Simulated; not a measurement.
# Ge2Pt: field gradients at two levels of theory

Cell: a structure deposited in the COD, its atoms then relaxed with PBE in this cell.

```cif
data_Ge2Pt
_symmetry_space_group_name_H-M 'Pnnm'
_symmetry_Int_Tables_number 58
_cell_length_a 5.7790
_cell_length_b 6.1970
_cell_length_c 2.9140
_cell_angle_alpha 90.000
_cell_angle_beta 90.000
_cell_angle_gamma 90.000
loop_
_atom_site_label
_atom_site_type_symbol
_atom_site_symmetry_multiplicity
_atom_site_Wyckoff_symbol
_atom_site_fract_x
_atom_site_fract_y
_atom_site_fract_z
Ge Ge 4 g 0.1657 0.6281 0.0000
Pt Pt 2 a 0.0000 0.0000 0.0000
```

One atom of each set is listed.

First run. The numbers come from a DFT calculation (PBE, plane waves and PAW, scalar-relativistic, 420 eV cutoff, Γ-centred 8×8×16 k-points, Fermi–Dirac smearing 0.05 eV).

```
site  V_zz (10²¹ V/m²)     η
  Ge              9.64  0.61
  Pt             15.15  0.42
```

Second run. The same atoms and settings, except that the functional is LDA.

Problem. Given the first result, estimate the second.

Solution. 

```
site   V_zz     η  change of V_zz
  Ge   9.57  0.64           -0.07
  Pt  14.84  0.44           -0.31
```

The largest change of V_zz is on Pt, from 15.15 to 14.84. In per cent, |V_zz| changes by -1 on Ge, -2 on Pt (all sites that start above 2).

The run finds no gap above 0.1 eV (a metal, or nearly one), so the gradients can move by 10 % or more with the k-mesh. Spin–orbit coupling is left out, which by the program's warning shifts gradients at and beside heavy atoms such as Pt by some per cent, and by up to a factor of two.
For the first run: At this cell the PBE pressure is 6 GPa, so with PBE the cell would grow if it were relaxed.

Of two timed runs behind this (inputs of 6 atoms), the shorter took 30 s of wall time and the longer 58 s, on one thread of AMD EPYC 9R45 (Zen 5). Launch command: `dft run input.yaml --threads 1 --pin off --max-ram 3072MiB --backend cpu --events-out ev --progress --plain --runs-dir out`. The hosts were shared, so the times are rough. The program was a development build.
